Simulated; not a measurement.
Ga under changes of volume

One of the cells (18.543 Å³/atom); the others are scaled copies at fixed shape and fractional positions:

```
Ga
1.0
     1.38300   -4.02650    0.00000
     1.38300    4.02650    0.00000
    -0.11745    0.00000    3.32993
Ga
2
Direct
  0.13100 0.86900 0.75000
  0.86900 0.13100 0.25000
```

This isn't the form of Ga at room conditions, which is orthorhombic.

- Program: an electronic-structure code
- Functional: r2SCAN
- Potentials or basis: all-electron LAPW, scalar-relativistic
- Cutoff: 256 eV (chosen from the basis error)
- Basis error allowed: 0.001 eV/atom
- k mesh: 10 × 10 × 8
- Occupations: fermi-dirac, width 0.05 eV
- Spin: no spin polarisation

```csv
volume (Å³/atom),energy over the lowest point (meV/atom),pressure (GPa),largest force (eV/Å)
17.431,5.26,2.7,0.237
17.801,0.96,1.1,0.230
18.172,0.00,-0.2,0.222
18.543,2.01,-1.4,0.215
18.914,6.64,-2.5,0.208
19.285,?,?,?
19.656,22.46,-4.2,0.192
```

What does the run at 19.285 Å³/atom give?

Energy over the lowest point 13.54 meV/atom; pressure -3.4 GPa; largest force 0.200 eV/Å.

Worked out: A Birch-Murnaghan fit of order 3 (a polynomial in V^(-2/3)) to the other rows has its minimum at 18.10 Å³/atom with B0 = V·E''(V) = 64 GPa and B' = 5.3 at fixed shape and positions, which overstates the stiffness. It gives 13.54 meV/atom at 19.285 Å³/atom, against the run's 13.54, and -dE/dV = -3.4 GPa, against -3.4.

Energies are extrapolated to zero smearing.

Cost: 7 timed runs behind this (r2SCAN single point; inputs of 2 atoms) took 48 to 50 s of wall time each (median 49 s), on one thread of Arm Neoverse V2. Launch command: `dft run input.yaml --threads 1 --pin off --max-ram 3072MiB --backend cpu --events-out ev --progress --plain --runs-dir out`. The hosts were shared, and the program was a development build.
